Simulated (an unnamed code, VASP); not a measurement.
## Zn14S13 (Zn_S): VASP beside the unnamed code

Wanted: the spread between two codes on one cell, functional and k mesh. Of the first pair: The structure shown is the start of the unnamed-code relaxation below; VASP solves that cell, so the two are compared at the walk's first step.

Calculated with the unnamed code; plane waves, with VASP 6.6.1 beside it; r2SCAN.

## Step 1: The structure

The cell holds 54 atoms: 28 Zn and 26 S. Its edges and angles: a = 11.435 Å, b = 11.435 Å, c = 11.435 Å, α = 60.0°, β = 60.0°, γ = 60.0°. It derives from ZnS (ZnS (F-43m)). Nearest the centre at fractional (0.250, 0.583, 0.583): Zn6 at 0.05 Å, Zn19 at 2.33 Å, Zn18 at 2.36 Å, Zn16 at 2.36 Å, Zn10 at 2.38 Å, S31 at 3.78 Å, S38 at 3.78 Å, S50 at 3.78 Å. The cell carries charge −2.

Coordinates:

```
Zn S
1.0
     0.00000    8.08548    8.08548
     8.08548    0.00000    8.08548
     8.08548    8.08548    0.00000
Zn S
28 26
Cartesian
  16.1280 8.1055 8.1015
  10.7625 10.7755 16.1250
  5.3810 5.3920 0.0490
  2.7150 0.0440 2.6840
  5.3740 10.7495 10.7455
  9.4060 6.6970 6.7480
  8.0710 5.4380 2.6970
  5.4390 8.0825 13.4675
  8.0890 10.7685 13.4275
  10.8220 13.4475 13.4745
  8.0635 10.7395 2.6770
  2.7370 5.4050 2.7170
  5.3600 8.0560 2.7220
  10.7985 10.7995 5.4330
  5.3980 5.3500 5.3620
  8.0610 8.0710 5.3490
  13.4335 10.7575 8.0980
  8.0420 5.3700 8.0700
  10.7810 8.1130 8.0440
  8.1075 13.4855 5.4340
  10.7365 8.0910 13.4995
  13.4265 10.7890 13.4715
  10.7455 13.5075 8.1020
  5.3750 8.1240 8.1140
  8.0490 10.7460 8.0860
  13.4885 13.4315 10.8000
  8.1080 8.0410 10.7750
  10.7370 10.7880 10.7580
  4.0780 4.0340 4.0080
  6.7750 6.7290 4.0100
  9.4680 9.4020 4.0600
  6.7440 4.0670 6.7810
  12.1220 9.4400 6.7870
  9.3920 4.0180 9.4180
  12.1030 6.6960 9.4430
  14.7930 9.4020 9.4090
  4.0240 6.7520 6.6940
  6.7730 9.4250 6.7730
  9.3980 12.1640 6.7400
  6.7760 6.7630 9.4530
  9.4410 9.4820 9.4410
  12.1410 12.1680 9.4610
  9.4180 6.7860 12.1250
  12.1740 9.4310 12.1490
  14.7850 12.1000 12.1440
  4.0430 9.3840 9.4210
  6.7050 12.1580 9.4100
  9.4460 14.7820 9.4080
  6.7400 9.4090 12.0840
  9.4700 12.1600 12.1390
  12.1030 14.8430 12.0900
  9.4330 9.4820 14.8310
  12.1420 12.1750 14.8320
  14.8700 14.8040 14.8220
```

## Step 2: unnamed code: relaxation, r2SCAN

The unnamed code runs on its PAW soft_1 files.

The two programs are compared at the cell with which this relaxation starts, whose forces are those of its first step.

input.yaml

```yaml
crystal:
  lattice:
    - [0.0, 2.69516126, 2.69516126]
    - [2.69516126, 0.0, 2.69516126]
    - [2.69516126, 2.69516126, 0.0]
  atoms:
    - { symbol: Zn, position: [0.0, 0.0, 0.0] }
    - { symbol: S, position: [0.75, 0.75, 0.75] }
  supercell: [3, 3, 3]
  defects: [{ substitution: { at: 9, symbol: Zn } }]
total_charge: -2
basis:
  ecutwfc: 500
  xc_grid: 2
hamiltonian:
  xc: r2scan
  pseudopotentials: { kind: paw, paw: { folder: soft_1 } }
kpoints:
  mp_grid: { grid: [1, 1, 1], shift: [0.25, 0.25, 0.25] }
scf:
  occupations: { method: fixed }
  max_iter: 100
output:
  forces: true
  charged_corrections:
    epsilon: 6.09
    static_epsilon: 9.21
    defect_position: [0.25, 0.583333, 0.583333]
relax:
  f_tol: 0.02
  max_steps: 60
  random_displacement: { amplitude: 0.05, seed: 5133 }
checkpoint:
  write: "../qm2.relax.run"
  compress: false
  write_wavefunctions: true
  write_every: 100000
```

On the command line:

```console
> dft run input.yaml --threads 32 --pin off --max-ram 84787MiB --backend cuda --events-out ev --progress --plain --runs-dir out --max-vram 78GiB
```

Numbers of over 12 decimals in the logs are rounded to 6 here.

The log of the run:

```text
Engine: dft, aarch64-unknown-linux-gnu
Pseudopotentials: kind: paw
Pseudopotential: Zn, paw, valence charge 12, recommended cutoff 500 eV (meta_gga), soft_1/Zn.paw
Pseudopotential: S, paw, valence charge 6, recommended cutoff 500 eV (meta_gga), soft_1/S.paw
Functional definition: r2SCAN
  parameter k0 = 0.174
  parameter k1 = 0.065
  parameter a1 = 4.9479
  exchange = r2scan_x(k0 = k0, k1 = k1, a1 = a1)
  correlation = r2scan_c
[...]
Crystal: 54 atoms, lattice volume = 1057.178 Å³
Basis set: ecut = 500 eV, 26813 PW (Γ), exchange–correlation on 180×180×180 points (8 copies of the dense FFT grid, shifted against one another)
Bands: 301, of which v1, the nominal top of the filled ones, is band 247 counted from 1 (246 counted from 0)
Symmetry: 1 space group operations
k-points: 1
Non-local potential: Zn, projectors of the file, l = 0: 2, l = 1: 2, l = 2: 3, l = 3: 1
Non-local potential: S, projectors of the file, l = 0: 2, l = 1: 2, l = 2: 1
PAW form: soft (Blöchl's): semilocal exchange-correlation on the pseudo side does not see the compensation charge
PAW frozen core: Zn, regenerated for the run's functional (the file was generated under x = pbe(κ = 0.804, μ = 0.219515), c = pbe(β = 0.066725))
PAW frozen core: S, regenerated for the run's functional (the file was generated under x = pbe(κ = 0.804, μ = 0.219515), c = pbe(β = 0.066725))
PAW one-centre angular grid: Zn, 590 points (default); XC on 160 Gauss nodes
PAW one-centre angular grid: S, 302 points (default); XC on 160 Gauss nodes
Initial density: superposition of atomic densities (chi_scale 0.1, normalization cell, long waves kept (reshape's long-wave potential 0.30 eV rms))
Initial wavefunctions: pseudopotential atomic-orbital guess
[...]
Functional: x = r2scan, c = r2scan; τ floored in thin density (d = 2e-4 eV/Å³)
SCF iter   1: F=—  HF=-116700.506711 eV  |Δ(HF+E_count)|=         —  Δρ=3.94e-2  dr2=2.57e1  dr2_τ=4.62e-1  Hψ=1101
preconditioner: auto → Resta (q_TF=auto, 2.403 Å⁻¹)  ε∞=5.8  [insulator: Δε(μ)=0.036 eV  Ē_g=11.577 eV  n_scr=258 (ndim 8)  ℏωp=25.4 eV  f_vac=0.000  ε∞_Penn≈5.8]
SCF iter   2: F=—  HF=-116698.320496 eV  |Δ(HF+E_count)|=    2.19e0  Δρ=2.09e-2  dr2=8.76e0  dr2_τ=5.73e-2  Hψ=417
[...]
SCF iter  30: F=-116697.592466 eV  HF=-116697.592466 eV  |Δ(HF+E_count)|=   1.89e-8  Δρ=4.64e-6  dr2=6.54e-7  dr2_τ=4.91e-9  Hψ=547
SCF 1 converged in 30 iterations: F = -116697.592466 eV  dr2 = 6.54e-7
  greatest PAW one-centre occupation: 0.984 electrons in one spin orbital (limit 2), on the Zn atom at site 2 (counted from 0), in its partial waves of l = 2
relax step   1: F+E_penalty+E_count = -116697.59246588 eV  Δ(F+E_penalty+E_count) = +0.000e0 eV  max|allowed force component| = 8.847e-1 eV/Å  Δτ_max = 0.0000 Å  (30 SCF iters, dr2 threshold 1.00e-5 eV, accepted)
[... from here on, the SCF cycles and remarks between the steps are left out ...]
relax step   2: F+E_penalty+E_count = -116698.24817452 eV  Δ(F+E_penalty+E_count) = -6.557e-1 eV  max|allowed force component| = 5.246e-1 eV/Å  Δτ_max = 0.0643 Å  (24 SCF iters, dr2 threshold 4.89e-5 eV, accepted)
relax step   3: F+E_penalty+E_count = -116698.77414959 eV  Δ(F+E_penalty+E_count) = -5.260e-1 eV  max|allowed force component| = 5.779e-1 eV/Å  Δτ_max = 0.2000 Å  (8 SCF iters, dr2 threshold 1.72e-5 eV, accepted)
relax step   4: F+E_penalty+E_count = -116699.03507655 eV  Δ(F+E_penalty+E_count) = -2.609e-1 eV  max|allowed force component| = 3.315e-1 eV/Å  Δτ_max = 0.1984 Å  (6 SCF iters, dr2 threshold 1.00e-4 eV, accepted)
relax step   5: F+E_penalty+E_count = -116699.11253293 eV  Δ(F+E_penalty+E_count) = -7.746e-2 eV  max|allowed force component| = 2.056e-1 eV/Å  Δτ_max = 0.0811 Å  (6 SCF iters, dr2 threshold 3.62e-5 eV, accepted)
relax step   6: F+E_penalty+E_count = -116699.17356492 eV  Δ(F+E_penalty+E_count) = -6.103e-2 eV  max|allowed force component| = 1.359e-1 eV/Å  Δτ_max = 0.1393 Å  (7 SCF iters, dr2 threshold 1.39e-5 eV, accepted)
relax step   7: F+E_penalty+E_count = -116699.24550599 eV  Δ(F+E_penalty+E_count) = -7.194e-2 eV  max|allowed force component| = 1.751e-1 eV/Å  Δτ_max = 0.1818 Å  (8 SCF iters, dr2 threshold 7.10e-6 eV, accepted)
relax step   8: F+E_penalty+E_count = -116699.30050753 eV  Δ(F+E_penalty+E_count) = -5.500e-2 eV  max|allowed force component| = 2.085e-1 eV/Å  Δτ_max = 0.1955 Å  (7 SCF iters, dr2 threshold 1.34e-5 eV, accepted)
relax step   9: F+E_penalty+E_count = -116699.33154684 eV  Δ(F+E_penalty+E_count) = -3.104e-2 eV  max|allowed force component| = 8.855e-2 eV/Å  Δτ_max = 0.0544 Å  (6 SCF iters, dr2 threshold 4.35e-5 eV, accepted)
relax step  10: F+E_penalty+E_count = -116699.34670347 eV  Δ(F+E_penalty+E_count) = -1.516e-2 eV  max|allowed force component| = 1.312e-1 eV/Å  Δτ_max = 0.2000 Å  (9 SCF iters, dr2 threshold 1.41e-6 eV, accepted)
relax step  11: F+E_penalty+E_count = -116699.36085793 eV  Δ(F+E_penalty+E_count) = -1.415e-2 eV  max|allowed force component| = 7.933e-2 eV/Å  Δτ_max = 0.0780 Å  (7 SCF iters, dr2 threshold 3.11e-6 eV, accepted)
relax step  12: F+E_penalty+E_count = -116699.37388935 eV  Δ(F+E_penalty+E_count) = -1.303e-2 eV  max|allowed force component| = 1.619e-1 eV/Å  Δτ_max = 0.2000 Å  (8 SCF iters, dr2 threshold 2.30e-6 eV, accepted)
relax step  13: F+E_penalty+E_count = -116699.38458837 eV  Δ(F+E_penalty+E_count) = -1.070e-2 eV  max|allowed force component| = 8.162e-2 eV/Å  Δτ_max = 0.0861 Å  (6 SCF iters, dr2 threshold 9.58e-6 eV, accepted)
relax step  14: F+E_penalty+E_count = -116699.39117480 eV  Δ(F+E_penalty+E_count) = -6.586e-3 eV  max|allowed force component| = 6.169e-2 eV/Å  Δτ_max = 0.0487 Å  (7 SCF iters, dr2 threshold 1.69e-6 eV, accepted)
relax step  15: F+E_penalty+E_count = -116699.39841484 eV  Δ(F+E_penalty+E_count) = -7.240e-3 eV  max|allowed force component| = 7.497e-2 eV/Å  Δτ_max = 0.1364 Å  (8 SCF iters, dr2 threshold 9.67e-7 eV, accepted)
relax step  16: F+E_penalty+E_count = -116699.39640899 eV  Δ(F+E_penalty+E_count) = +2.006e-3 eV  max|allowed force component| = 1.128e-1 eV/Å  Δτ_max = 0.1342 Å  (7 SCF iters, dr2 threshold 3.21e-6 eV, rejected (line search))
relax step  17: F+E_penalty+E_count = -116699.40149001 eV  Δ(F+E_penalty+E_count) = -3.075e-3 eV  max|allowed force component| = 2.816e-2 eV/Å  Δτ_max = 0.0592 Å  (9 SCF iters, accepted)
relax step  18: F+E_penalty+E_count = -116699.40232280 eV  Δ(F+E_penalty+E_count) = -8.328e-4 eV  max|allowed force component| = 2.049e-2 eV/Å  Δτ_max = 0.0209 Å  (8 SCF iters, accepted)
relax step  19: F+E_penalty+E_count = -116699.40244039 eV  Δ(F+E_penalty+E_count) = -1.176e-4 eV  max|allowed force component| = 9.627e-3 eV/Å  Δτ_max = 0.0081 Å  (6 SCF iters, accepted)
[...]
NSCF: frozen V_eff on 1 k-points
the band table was solved once a step of the walk had ended and its energy, with any forces and stress, was formed, with the checks that follow a solve (1514 applications of the Hamiltonian). They found nothing against the state; the energy, forces and stress were not computed again (output.eigenvalues in the input reference)
[...]
iter 1 solved again at ethr=8.63e-12 eV; its pass at ethr=3.10e-3 eV (dr2=4.26e-8 eV) is discarded
SCF iter   1: F=—  HF=-116699.402440 eV  |Δ(HF+E_count)|=         —  Δρ=2.00e-6  dr2=4.06e-8  dr2_τ=1.20e-9  Hψ=1086
[...]
SCF iter   2: F=-116699.402440 eV  HF=-116699.402440 eV  |Δ(HF+E_count)|=   1.18e-8  Δρ=1.20e-6  dr2=1.82e-8  dr2_τ=1.32e-10  Hψ=994
SCF 20 converged in 2 iterations: F = -116699.402440 eV  dr2 = 1.82e-8
[...]
NSCF: frozen V_eff on 1 k-points
the band table was solved once a step of the walk had ended and its energy, with any forces and stress, was formed, with the checks that follow a solve (1122 applications of the Hamiltonian). They found nothing against the state; the energy, forces and stress were not computed again (output.eigenvalues in the input reference)
SCF converged after 2 iterations
Free energy (F): -116699.402440 eV
Harris-Foulkes:  -116699.402440 eV  (|F-HF|=2.84e-9)
Internal energy: -116699.402440 eV  (E = F + TS)
E sigma→0 (E₀):  -116699.402440 eV
Fermi energy:    7.623477 eV
--- Per-component energies (eV) ---
  E_band       = -8.771694
  E_kinetic    = 6883.141789
  E_local      = -63907.442046  (includes V_loc(G=0)·N_el)
  E_nonlocal   = 24030.176032
  E_hartree    = 24531.053496
  E_xc         = -4163.916722
  E_vxc        = -3786.526725  (∫ρ·V_xc dr)
  E_paw        = -69696.984388  (= ΣΔE_a)
  E_vpaw       = -12475.236105  (= ΣTr[D̂ρ^β])
  E_aug_tail   = 0.002018  (compensation charges beyond the density's cutoff)
  E_vtau       = 185.008460  (kinetic-family band-sum trace: ∫τ·v_τ [+ j·A + Jᵃ·Aᵃ] dr)
  E_ewald      = -34367.465413
  E_core_change = -7.967207  (= ΣΔE_core)
  E_smearing   = -0.000000  (= −TS)
  E_closure    = 0.000000  (closes the sum)
  E_deformation_potential = -23.837726  (in the stress; not in F)
  Σ components = -116699.402440   (vs F -116699.402440, Δ=0.00e0)
--- Forces (eV/Å), atoms counted from 1 ---
  atom   1  Zn    -0.00163916     0.00023341    -0.00115603
  atom   2  S      0.00189381    -0.00068403    -0.00121690
  atom   3  Zn     0.00004865     0.00254516    -0.00337512
  atom   4  S      0.00119972    -0.00231312     0.00037776
  atom   5  Zn    -0.00263222     0.00017135    -0.00236733
  atom   6  S     -0.00048500     0.00142438    -0.00369780
  [... 48 more lines of this table ...]
  max |Σ_I F_I| component: 6.86e-4 eV/Å
--- Charged-cell corrections in eV (Makov–Payne, q = -2.000 e, ε = 9.210) ---
  F (periodic)     = -116699.402440  (uncorrected; the corrections below are reported, never added to it)
  E_corr1          = +0.886569  (monopole, q²α_M/2εL)
  F Makov-Payne    = -116698.515872  (F + E_corr1; no measured alignment; for a localised charge, not one spread in a band: unchecked)
  no potential alignment in this run, which stands beside a crystal: run the host's input off dft write-host-input, and read the two finished runs by dft place-levels (neither reads a slab, a wire or a sheet, whose cell leaves a vacuum)
--- Band table (eV) ---
  k-point 0: bands = ["-8.1049", "-7.7091", "-7.5447", "-7.5181", "-7.5049", "-7.4682", "-7.4102", "-7.4080", "-7.2991", "-7.2686", "-7.2669", "-7.1894", "-7.1171", "-7.1129", "-7.0773", "-7.0145", "-
--- Relaxed structure (19 steps of the walk, 18 accepted, 0 SCFs on fresh bases) ---
  F+E_penalty+E_count = -116699.40244039 eV   max|allowed force component| = 9.627e-3 eV/Å
  atoms:
    - { symbol: Zn, position: [0.00170599, 0.000786757, -0.00144927] }
    - { symbol: S, position: [0.250972, 0.242712, 0.244509] }
    - { symbol: Zn, position: [0.00827077, 0.00508065, 0.323358] }
    - { symbol: S, position: [0.251925, 0.240929, 0.580306] }
    - { symbol: Zn, position: [0.0050076, 0.00109991, 0.662417] }
    - { symbol: S, position: [0.258676, 0.257625, 0.897743] }
  [... 48 more lines of this table ...]
```

It took 17 s on 1 × NVIDIA GB200 (shared by up to 2 runs) with 32 threads of Arm Neoverse V2, shared host; peak memory 1.9 GiB.

The column dr2 measures how far the density is from self-consistency, as an energy; F and HF (Harris–Foulkes) agree once it is small.

(Part 1 of 2 ends here.)

[Lines on the potential files, build, host, timing and source positions are cut from VASP's logs without a mark.]

[Logs are printed without paths, hosts, clocks, repeated set-up lines and the standing remarks that a program may print on its own settings, such as how far it seeks lower states.]

[Hosts, paths, dates, database ids (printed as entryN), source tags and the programs' standing remarks are cut or masked in the printed files.]

[VASP runs that did not converge can be left out without a line of their own.]
